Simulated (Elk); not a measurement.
Runs of Elk 11.2.3 (patched build) on LiCl. It takes space group Fm-3m (No. 225, cubic). Conventional cell: a = 5.130 Å, b = 5.130 Å, c = 5.130 Å, α = 90.00°, β = 90.00°, γ = 90.00°. Cl (site symmetry m-3m) is surrounded by 6 Li at 2.56 Å. Around Li (site symmetry m-3m) lie 6 Cl at 2.56 Å. 

```csv
task,level,potentials or basis,tasks,muffin-tin radii,gmaxvr,lmaxapw,nxlo,rgkmax,gap on the mesh (eV),V0 of scaled cells (Å³/atom),B0 (GPa)
single point,PBE,APW+lo,[0],"Li 1.8, Cl 2.2 bohr",14,9,-,8,6.35,-,-
equation of state,PBEsol,APW+lo converged,-,"Cl 2.2, Li 1.8 bohr",20,10,2,10,-,16.23,(a)
single point,PBE,APW+lo converged,"[0, 33, 43, 53]","Li 1.8, Cl 2.2 bohr",20,10,2,10,6.33,-,-
band structure,PBEsol,APW+lo,"[0, 21]","Cl 2.2, Li 1.8 bohr",14,9,-,8,6.14,-,-
equation of state,PBE,APW+lo converged,-,"Li 1.8, Cl 2.2 bohr",20,10,2,10,-,(b),32
```

Alike in all rows: no spin polarisation; cell as given; k mesh 9 × 9 × 9; smearing fermi-dirac 0.05 eV.

Task: Fill in the values left out.

Result: (a) 35; (b) 17.08.

Caveats: an odd mesh through Γ misses points on the zone boundary, where band edges often lie (some runs).

Not every run made on this cell is shown here.

Wall-clock times with 2 atoms in the input: PBEsol band structure, 5.1 s on 4 threads of Arm Neoverse V2; PBE single point (3 runs), 6.4 s to 3.7 min each on 4 threads of Arm Neoverse V1; PBEsol equation of state, 2.6 min on 4 threads of Arm Neoverse V2. Launch command: `OMP_NUM_THREADS=4 elk`. This isn't a like-for-like benchmark. The hosts were shared with other jobs, which can slow a run.
